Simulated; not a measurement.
Runs of the program on BW. It takes space group Cmcm (No. 63, orthorhombic). The conventional cell has a = 3.162 Å, b = 8.482 Å, c = 3.095 Å, α = 90.00°, β = 90.00°, γ = 90.00°. Around W (site symmetry m2m) lie 7 B at 2.32 to 2.50 Å. Around B (site symmetry m2m) lie 2 B at 1.86 Å. The cell comes from a database or a generator and needn't be the stable form of this composition.

```tsv
level	U	hubbard projectors	double counting	gap on the mesh (eV)	pressure (GPa)	largest force (eV/Å)
r2SCAN+U	W d U = 3 eV	ortho-atomic (the default)	fll (the default)	none	-0.4	0.06
r2SCAN+U	W d U = 2 eV	ortho-atomic (the default)	fll (the default)	none	-0.7	0.04
r2SCAN+U	W d U = 6 eV	ortho-atomic (the default)	fll (the default)	none	1.6	(b)
r2SCAN+U	W d U = 1 eV	ortho-atomic (the default)	fll (the default)	none	-0.9	0.02
r2SCAN+U	W d U = 5 eV	ortho-atomic (the default)	fll (the default)	none	0.6	0.13
r2SCAN+U	W d U = 8 eV	ortho-atomic (the default)	fll (the default)	none	(d)	0.18
r2SCAN	-	-	-	none	-1.1	0.03
r2SCAN+U	W d U = 4 eV	ortho-atomic (the default)	fll (the default)	none	(c)	(a)
```

Alike in all rows: task projected density of states; potentials or basis built-in PAW; no spin polarisation; cell as given; k mesh 9 × 9 × 9; cutoff (eV) 500; smearing fermi-dirac 0.05 eV.

Estimate the missing entries.

(a) 0.08; (b) 0.16; (c) 0.0; (d) 5.2.

Caveats: the PAW data sets come from PBE, with cores solved anew for the run's functional, which leaves a small shift of forces and pressure; the density of states is complete only up to the lowest level of the last band computed; U without spin polarisation on a metal has little footing (some runs); the U is typed as a test and isn't derived for this compound (some runs).

A k mesh can miss the band edges, and the runs leave out spin-orbit coupling on W.

A gap of «none» marks a metal or a gap under the smearing width.

Time and hardware: 8 timed runs behind this (inputs of 4 atoms) needed 25 to 31 s of wall time each (median 30 s), on 2 threads of Arm Neoverse V1. Launch command: `dft run input.yaml --threads 2 --pin off --max-ram 5632MiB --backend cpu --events-out ev --progress --plain --runs-dir out`. The hosts were shared, and the program was a development build.
